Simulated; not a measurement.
ZnNi under pressure: fit and missing row

ZnNi, P4/mmm, a = 2.693 Å, c = 3.189 Å. The structure is a COD entry; whether it is the stable form wasn't checked. The program: r2SCAN, PAW, 500 eV, Γ-centred 16×16×14 mesh on 2 atoms, Gaussian smearing 0.10 eV; no spin polarisation. Cell and atoms are relaxed at each pressure, and no other structure is tried, so the rows at high pressure may lie past a change of phase.

```
V (Å³/atom) P (GPa)
      9.846    40.01
     10.522    20.00
          ?    10.00
     11.243     5.04
     11.427     2.02
     11.560     0.00
     11.701    -2.00
```

Question: Take V0 = 11.560 Å³/atom, fit the third-order Birch–Murnaghan form to the other rows, and predict the missing volume.

Answer: With the Eulerian strain f = ½[(V0/V)^(2/3) − 1] and y = P/[3f(1 + 2f)^(5/2)], the form is the line y = B0 + 1.5 B0 (B0′ − 4) f. Rows (f, y): 0.05646, 180.8; 0.03237, 176.1; 0.00935, 171.5; 0.00387, 170.7; -0.00402, 169.2. Means f = 0.01961, y = 173.66; Σ(Δf)² = 0.002432, ΣΔfΔy = 0.4684; the slope is their ratio. y = 169.9 + 192.6 f GPa, so B0 = 169.9 GPa and B0′ = 4 + 2 × (192.6)/(3 × 169.9) = 4.76. P = 10.00 GPa is met at f = 0.01764 (y = 173.30), so V = V0 (1 + 2f)^(−3/2) = 10.974 Å³/atom. The run gave 10.974 Å³/atom, the same to the digits shown.

Time and hardware: 7 of the runs behind this (inputs of 2 atoms) needed 69 s to 3.3 min of wall time each (median 84 s), on one thread of Arm Neoverse V1 or Arm Neoverse V2. For example: r2SCAN cell relaxation, 3.3 min. The hosts were shared with other jobs. The program was a development build.
